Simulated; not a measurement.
Input and command of a plane-wave DFT calculation:

```yaml
crystal:
  lattice:
    - [4.6824350866, 0.0, 0.0]
    - [-2.3412175433, 4.0551077365, 0.0]
    - [0.0, 0.0, 15.403737487]
  atoms:
    - { symbol: Pb, position: [0.3333333333, 0.6666666667, 5.459e-06] }
    - { symbol: Pb, position: [0.6666666667, 0.3333333333, 0.500005459] }
    - { symbol: I, position: [0.3333333333, 0.6666666667, 0.3796925926] }
    - { symbol: I, position: [0.6666666667, 0.3333333333, 0.8796925926] }
    - { symbol: I, position: [0.0, 0.0, 0.6203019484] }
    - { symbol: I, position: [0.0, 0.0, 0.1203019484] }
basis:
  ecutwfc: 420
kpoints:
  mp_grid: { grid: [6, 6, 2] }
hamiltonian:
  xc: pbe
scf:
  occupations: { method: gaussian, width: 0.02 }
output:
  forces: true
  stress: true
  eigenvalues: true
  write_density: true
  write_potential: true
  elf: true
  volumetric_format: npy
relax:
  adjacent_minimum: "off"
  f_tol: 0.005
  max_steps: 80
  cell: { stress_tol: 0.05 }
```

```bash
dft run input.yaml --threads 4 --pin off --max-ram 9216MiB --backend cpu --events-out ev --progress --plain --runs-dir out
```

Processor: Arm Neoverse V1, 4 threads, on a host shared with other jobs.

Question: How long does it run, and how much memory does it take?

Answer: About 14 s on 4 threads of Arm Neoverse V1 (shared host), peak memory 0.78 GiB. It solves 58 bands at 14 k points (the mesh reduced by the symmetry that the task leaves, which can be less than the crystal's) with about 5685 plane waves (on the last cell), in 11 SCF iterations over 2 ionic steps.
